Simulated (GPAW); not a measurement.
MoSe2: relaxation of cell and atoms with PW91+D4

Crystal: MoSe2.

```
Mo Se
1.0
     3.28800    0.00000    0.00000
    -1.64400    2.84749    0.00000
     0.00000    0.00000   12.90000
Mo Se
2 4
Direct
  0.66667 0.33333 0.75000
  0.33333 0.66667 0.25000
  0.66667 0.33333 0.37500
  0.33333 0.66667 0.87500
  0.66667 0.33333 0.12500
  0.33333 0.66667 0.62500
```

```
Program             : GPAW 26.7.0
Task                : relaxation of cell and atoms
Functional          : PW91
Dispersion          : D4
Potentials or basis : PAW data sets generated in the run's folder for this functional
Cutoff              : 600 eV
Basis               : pw
k mesh              : 6 × 6 × 2
Occupations         : fermi-dirac, width 0.05 eV
Spin                : no spin polarisation
Maxiter             : 150
Optimizer           : BFGS
Fmax                : 0.01 eV/Å
Max steps           : 40
```

```
Relaxed volume                         : 20.13 Å³/atom
Relaxed cell                           : a = 3.292 Å, b = 3.292 Å, c = 12.869 Å, α = 90.00°, β = 90.00°, γ = 120.00°
Space group after relaxing (to 0.05 Å) : P6_3/mmc (No. 194)
Energy gained by relaxing              : 21.6 meV/atom
Ionic steps                            : 15
Pressure after relaxing                : 0.0 GPa
Largest force after relaxing           : 0.003 eV/Å
Band gap on the k mesh                 : 0.81 eV, indirect (least direct gap 1.41 eV)
Dispersion energy per atom             : -0.382 eV
```

Forces in eV/Å, atoms in the order of the input:
```
Mo   0.000  0.000  0.000
Mo   0.000  0.000  0.000
Se   0.000  0.000  0.003
Se   0.000  0.000  0.003
Se   0.000  0.000 -0.003
Se   0.000  0.000 -0.003
```

The path:
```tsv
step	energy change (eV)	largest force (eV/Å)	pressure (GPa)	volume (Å³)
1	0.0000	1.0997	5.22	120.78
2	-0.0746	0.7005	3.15	121.34
3	-0.1270	0.0604	-0.16	122.28
4	-0.1274	0.0204	-0.35	122.31
5	-0.1275	0.0067	-0.39	122.26
6	-0.1279	0.0211	-0.39	122.02
7	-0.1282	0.0270	-0.26	121.68
8	-0.1285	0.0116	-0.06	121.41
9	-0.1285	0.0034	0.04	121.32
10	-0.1286	0.0145	0.09	121.28
11	-0.1287	0.0287	0.16	121.21
12	-0.1289	0.0403	0.20	121.08
13	-0.1291	0.0370	0.17	120.90
14	-0.1293	0.0173	0.08	120.80
15	-0.1293	0.0033	0.01	120.80
```

Final structure:
```xyz
6
Lattice="3.2922 0.0000 0.0000 -1.6461 2.8512 0.0000 0.0000 0.0000 12.8694" Properties=species:S:1:pos:R:3 pbc="T T T"
Mo    1.6461    0.9504    9.6520
Mo    0.0000    1.9008    3.2173
Se    1.6461    0.9504    4.8880
Se    0.0000    1.9008   11.3227
Se    1.6461    0.9504    1.5466
Se    0.0000    1.9008    7.9813
```

Levels at points of the mesh, in eV from the valence-band top:
| k point | band 23 | band 24 | band 25 | band 26 | band 27 | band 28 | band 29 | band 30 |
| --- | --- | --- | --- | --- | --- | --- | --- | --- |
| (0.00, 0.00, 0.00) | -1.48 | -1.10 | -0.75 | 0.00 | 2.44 | 2.44 | 2.52 | 2.52 |
| (0.00, 0.00, 0.50) | -1.51 | -1.51 | -0.17 | -0.17 | 2.46 | 2.46 | 2.46 | 2.46 |
| (0.50, 0.00, 0.00) | -1.18 | -1.18 | -1.07 | -0.91 | 1.50 | 1.55 | 1.76 | 2.10 |
| (0.50, 0.00, 0.50) | -1.11 | -1.11 | -1.05 | -1.05 | 1.52 | 1.52 | 1.94 | 1.94 |
| (0.50, 0.50, 0.00) | -1.18 | -1.18 | -1.07 | -0.91 | 1.50 | 1.55 | 1.76 | 2.10 |
| (0.50, 0.50, 0.50) | -1.11 | -1.11 | -1.05 | -1.05 | 1.52 | 1.52 | 1.94 | 1.94 |

Run time: 20 min on 1 thread of Arm Neoverse V1 (shared host), peak memory 0.5 GiB.

Caveat: the k mesh is coarse; the real-space grid changes only in steps as the cell moves. A k mesh can miss the band edges.
